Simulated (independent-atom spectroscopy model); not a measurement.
Model calculation of the refractive index n = 1 − δ + i β from Henke atomic scattering factors, independent atoms; the tables cover 30 eV to 30 keV.

The intended calculation: SrN₂, density 4.207 g/cm³, photon energy 2293.2 eV.

Problem. This was typed. What does the program do?

```yaml
formula: SrN2
density: 4.207   # g/cm3
photon_energy: 2.2932   # eV
```

Solution. It refuses the input: photon energy outside the tables. The energy was typed in keV where eV is read. The sound input gives δ = 1.301e-04 and β = 4.301e-05.
